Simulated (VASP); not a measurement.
Wanted: the native input for a VASP 6.6.1 run.

```yaml
Task: single point
Functional: PBE
Potentials_or_basis: VASP PAW PBE potentials, release 64 (Hf_pv, H)
Cutoff: 520 eV
k_mesh: 11 × 11 × 11
Occupations: gaussian, width 0.05 eV
Spin: no spin polarisation
Further_INCAR_settings: ALGO = Normal; EDIFF = 1e-06
```

The structure of HfH2 lies in POSCAR:

```
HfH2
3.2868
   -0.529086041134      0.529086041134      0.663411220640
    0.529086041134     -0.529086041134      0.663411220640
    0.529086041134      0.529086041134     -0.663411220640
Hf H
1 2
Direct
    0.0000000000      0.0000000000      0.0000000000
    0.2500000000      0.7500000000      0.5000000000
    0.7500000000      0.2500000000      0.5000000000
```

These files were run (other wordings do the same):

INCAR

```
SYSTEM = HfH2
PREC = Accurate
ENCUT = 520
EDIFF = 1E-6
ISMEAR = 0
SIGMA = 0.05
LREAL = .False.
LASPH = .True.
NELM = 100
ALGO = Normal
ISIF = 2
LWAVE = .False.
LCHARG = .False.
GGA = PE
```

KPOINTS

```
Automatic mesh
0
Gamma
  11 11 11
  0 0 0
```

Potentials or basis: VASP PAW PBE potentials, release 64 (Hf_pv, H).

The run is started by

```bash
$ cat potpaw_PBE.64/Hf_pv/POTCAR potpaw_PBE.64/H/POTCAR > POTCAR
$ mpirun -np 1 vasp_std > vasp.out
```

Results of the run:

```json
{
 "Pressure": "-1.3 GPa",
 "Band gap on the k mesh": "none (metal or under the smearing width)"
}
```

Run time: 12 s on 1 thread of Intel(R) Xeon(R) 6975P-C (Granite Rapids), on a shared host, peak memory 0.16 GiB.
